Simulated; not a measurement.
## Al₃GaN₄: do energies and stresses tell the same story?

These are results of DFT PBE, scalar-relativistic, plane waves, PAW, not measurements.

Settings: cutoff 420 eV, Γ-centred mesh 6×8×4 on the computed 8-atom cell, Gaussian smearing of 0.02 eV; no spin polarisation.

Relaxed cell: Pm, a = 5.083 Å, b = 3.151 Å, c = 5.455 Å, α = 90.00°, β = 90.04°, γ = 90.00°, 8 atoms in the primitive cell. Whether it is the stable form of this composition wasn't checked.

Energies at zero smearing and pressures from the stress tensor, at volumes with shape and atoms relaxed:
```
V (Å³/atom) E − E(first) (meV/atom) P (GPa)
      9.612                     0.00    31.04
      9.939                   -53.40    21.44
     10.267                   -88.59    13.19
     10.595                  -108.12     6.10
     10.922                  -114.22     0.00
     11.250                  -108.74    -5.24
     11.578                   -93.30    -9.74
     12.014                   -59.66   -14.77
```

Problem. Check P = −dE/dV between neighbouring volumes, and get the bulk modulus from the pressures alone.

Solution. With 1 eV/Å³ = 160.2 GPa:
```json
{"middle V (Å³/atom)": "9.775", "−ΔE/ΔV (GPa)": "26.110", "mean P (GPa)": "26.236"}
{"middle V (Å³/atom)": "10.103", "−ΔE/ΔV (GPa)": "17.208", "mean P (GPa)": "17.311"}
{"middle V (Å³/atom)": "10.431", "−ΔE/ΔV (GPa)": "9.551", "mean P (GPa)": "9.644"}
{"middle V (Å³/atom)": "10.758", "−ΔE/ΔV (GPa)": "2.983", "mean P (GPa)": "3.052"}
{"middle V (Å³/atom)": "11.086", "−ΔE/ΔV (GPa)": "-2.681", "mean P (GPa)": "-2.617"}
{"middle V (Å³/atom)": "11.414", "−ΔE/ΔV (GPa)": "-7.552", "mean P (GPa)": "-7.489"}
{"middle V (Å³/atom)": "11.796", "−ΔE/ΔV (GPa)": "-12.333", "mean P (GPa)": "-12.257"}
```

The two differ by 0.13 GPa at most. The mean of two end pressures misses the average over a step by about ΔV² P″/12, up to 0.12 GPa here; with that taken off 0.01 GPa remains. Around V = 10.922 Å³/atom, the two neighbours give B = −V ΔP/ΔV = 10.922 × 11.34 / 0.655 = 189.0 GPa, against B0 = 187.9 GPa from the Birch–Murnaghan fit of the energies.

Wall time of the runs with 8 atoms in the input, where recorded: PBE cell relaxation, 40 s on 4 threads of Arm Neoverse V1; PBE fixed-volume relaxation (7 runs), 57 to 79 s each on 2 threads of Intel Xeon at 2.5 GHz (Skylake/Cascade Lake); PBE single point, 4.2 min on 2 threads of Intel Xeon at 2.5 GHz (Skylake/Cascade Lake). Launch command of the longest: `dft run input.yaml --threads 2 --pin off --max-ram 5120MiB --backend cpu --events-out ev --progress --plain --runs-dir out`. This isn't a like-for-like benchmark. The hosts were shared, and the program was a development build.
